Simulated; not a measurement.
**LaH3O3, one structure, two calculations**

Cell: a Materials Project structure (computed, not necessarily an observed phase).

Space group P2_1/m (No. 11); a = 6.6168, b = 3.8322, c = 6.6647 Å, β = 119.33°.

```
site  Wyckoff  site symmetry       x       y       z
  La       2e              m  0.1636  0.7500  0.8300
  H3       2e              m  0.6355  0.7500  0.3514
  H4       2e              m  0.6399  0.7500  0.8015
  H5       2e              m  0.2161  0.7500  0.3561
  O9       2e              m  0.5858  0.7500  0.1875
 O10       2e              m  0.8067  0.7500  0.9015
 O11       2e              m  0.1052  0.7500  0.4127
```

One atom of each set is listed.

First run. Method: Kohn–Sham DFT, PBE, plane waves and PAW, scalar-relativistic, 420 eV cutoff, Γ-centred 4×6×4 k-points, Fermi–Dirac smearing 0.02 eV.

```tsv
site	V_zz (10²¹ V/m²)	η
La	-10.37	0.12
H3	4.27	0.01
H4	4.35	0.01
H5	4.22	0.01
O9	12.47	0.03
O10	12.23	0.04
O11	12.47	0.05
```

Second run. The same atoms and settings, except that the functional is r2SCAN and the cutoff is 500 eV.

(1) Given the first result, estimate the second.

## Answers

(1) 

```tsv
site	V_zz	η	change of V_zz
La	-10.41	0.12	-0.04
H3	4.20	0.01	-0.07
H4	4.28	0.01	-0.07
H5	4.15	0.01	-0.07
O9	13.15	0.03	+0.68
O10	12.88	0.03	+0.65
O11	13.13	0.04	+0.66
```

The largest change of V_zz is on O9, from 12.47 to 13.15. In per cent, |V_zz| changes by 0 on La, -2 on H, +5 on O (all sites that start above 0.5).

Without spin–orbit coupling (the program notes it for La) the gradients can shift by some per cent, and by up to a factor of two, as the program warns.
For the first run: The largest force is 0.3 eV/Å, so the atoms aren't at the calculated equilibrium and relaxing them would move these values.
For the second run: The largest force is 0.5 eV/Å, so the atoms aren't at the calculated equilibrium and relaxing them would move these values.

Of two timed runs behind this (inputs of 14 atoms), the shorter needed 28 s of wall time and the longer 63 s, on one thread of Arm Neoverse V1. Launch command: `dft run input.yaml --threads 1 --pin off --max-ram 2560MiB --backend cpu --events-out ev --progress --plain --runs-dir out`. The hosts were shared with other jobs. The program was a development build.
